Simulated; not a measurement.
## AlGaN2: how the free axis answers a strain

AlGaN2, P-4m2, a = 3.168 Å, c = 4.463 Å. The structure is a Materials Project entry; whether it is the stable form wasn't checked. The program: PBE, PAW, 420 eV, Γ-centred 8×8×6 mesh on 4 atoms, Gaussian smearing 0.02 eV; no spin polarisation. Series: biaxial strain in the a-b plane, c and atoms relaxed; x is the strain in per cent. y is the change of c in per cent of 4.463 Å.

| x (%) | y (%) |
| --- | --- |
| -6.0 | 5.80 |
| -4.0 | 3.98 |
| -2.0 | 2.06 |
| 0.0 | 0.00 |
| 2.0 | -2.20 |
| 4.0 | -4.55 |
| 6.0 | ? |

Fit y = c1 x + c2 x² to the other rows, say what c1 measures, and predict the missing y.

Least squares on the rows shown. y = −1.068 x − 0.01711 x². With no stress along c, c1 = −2C13/C33 = -1.068. At x = 6.0 the fit asked for gives -7.02 %. The run gave -7.06 %, so the fit is 0.04 % too high, 0.31 % of the span of the series, against an rms of 0.010 % on the fitted rows. The row lies outside the fitted range. With a term in x³ added, a fit to the same known rows predicts -7.07 %, so most of the miss is curvature that the known rows already hold.

Run times: 14 of the runs behind this (inputs of 4 atoms) needed 2 to 32 s of wall time each (median 10 s), on one thread of Arm Neoverse V2 or Intel Xeon 6975P-C (Granite Rapids). The hosts were shared, so the times are rough. The program was a development build.
